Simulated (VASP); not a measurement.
# ScAl3C3: electric field gradients with PBE

ScAl3C3:

```
CELL_PARAMETERS angstrom
3.35500 0.00000 0.00000
-1.67750 2.90552 0.00000
0.00000 0.00000 16.77600
ATOMIC_POSITIONS crystal
Sc 0.00000 0.00000 0.00000
Sc 0.00000 0.00000 0.50000
Al 0.33333 0.66667 0.12930
Al 0.66667 0.33333 0.62930
Al 0.33333 0.66667 0.37070
Al 0.66667 0.33333 0.87070
Al 0.33333 0.66667 0.75000
Al 0.66667 0.33333 0.25000
C 0.33333 0.66667 0.25000
C 0.66667 0.33333 0.75000
C 0.33333 0.66667 0.58760
C 0.66667 0.33333 0.08760
C 0.33333 0.66667 0.91240
C 0.66667 0.33333 0.41240
```

```json
{"Program": "VASP 6.6.1", "Task": "electric field gradients", "Functional": "PBE", "Potentials or basis": "VASP PAW PBE potentials, release 64 (Sc_sv, Al, C)", "Cutoff": "520 eV", "k mesh": "10 × 10 × 2", "Occupations": "fermi-dirac, width 0.02 eV", "Spin": "no spin polarisation", "Dipole correction": "no", "Further INCAR settings": "ALGO = Fast; EDIFF = 1e-08; NBANDS = 45"}
```

```
Pressure               : 0.9 GPa
Largest force          : 0.204 eV/Å
Band gap on the k mesh : none (metal or under the smearing width)
```

Forces on the atoms (eV/Å):
```
Sc   0.000  0.000  0.000
Sc   0.000  0.000  0.000
Al   0.000  0.000  0.047
Al   0.000  0.000  0.047
Al   0.000  0.000 -0.047
Al   0.000  0.000 -0.047
Al   0.000  0.000  0.000
Al   0.000  0.000  0.000
C    0.000  0.000  0.000
C    0.000  0.000  0.000
C    0.000  0.000 -0.204
C    0.000  0.000 -0.204
C    0.000  0.000  0.204
C    0.000  0.000  0.204
```

Stress tensor (GPa, compression positive):
```
1.10 0.00 0.00
0.00 1.10 0.00
0.00 0.00 0.37
```

Levels at points of the mesh, in eV from the Fermi level:
| k point | band 29 | band 30 | band 31 | band 32 | band 33 | band 34 | band 35 | band 36 |
| --- | --- | --- | --- | --- | --- | --- | --- | --- |
| (0.00, 0.00, 0.00) | -0.49 | -0.35 | -0.35 | 0.02 | 1.73 | 2.01 | 2.01 | 2.01 |
| (0.50, 0.00, 0.00) | -1.83 | -1.63 | -1.58 | -1.34 | 0.02 | 0.31 | 2.09 | 2.75 |
| (0.00, 0.00, 0.50) | -0.41 | -0.41 | -0.41 | -0.41 | 2.01 | 2.01 | 2.01 | 2.01 |
| (0.50, 0.00, 0.50) | -1.56 | -1.56 | -1.50 | -1.50 | 0.17 | 0.17 | 2.30 | 2.30 |

Electric field gradients, principal values (V/Å²):
| atom | Vxx | Vyy | Vzz |
| --- | --- | --- | --- |
| 1 Sc | 0.767 | 0.768 | -1.535 |
| 2 Sc | 0.767 | 0.768 | -1.535 |
| 3 Al | 1.441 | 1.441 | -2.883 |
| 4 Al | 1.441 | 1.441 | -2.883 |
| 5 Al | 1.441 | 1.441 | -2.883 |
| 6 Al | 1.441 | 1.441 | -2.883 |
| 7 Al | -35.974 | -35.974 | 71.949 |
| 8 Al | -35.974 | -35.974 | 71.949 |
| 9 C | -5.653 | -5.654 | 11.307 |
| 10 C | -5.653 | -5.654 | 11.307 |
| 11 C | -1.082 | -1.082 | 2.165 |
| 12 C | -1.082 | -1.082 | 2.165 |
| 13 C | -1.082 | -1.082 | 2.165 |
| 14 C | -1.082 | -1.082 | 2.165 |

Wall time 9.4 min on 1 thread of Intel(R) Xeon(R) Platinum 8375C CPU @ 2.90GHz (Ice Lake), on a shared host, peak memory 0.4 GiB.
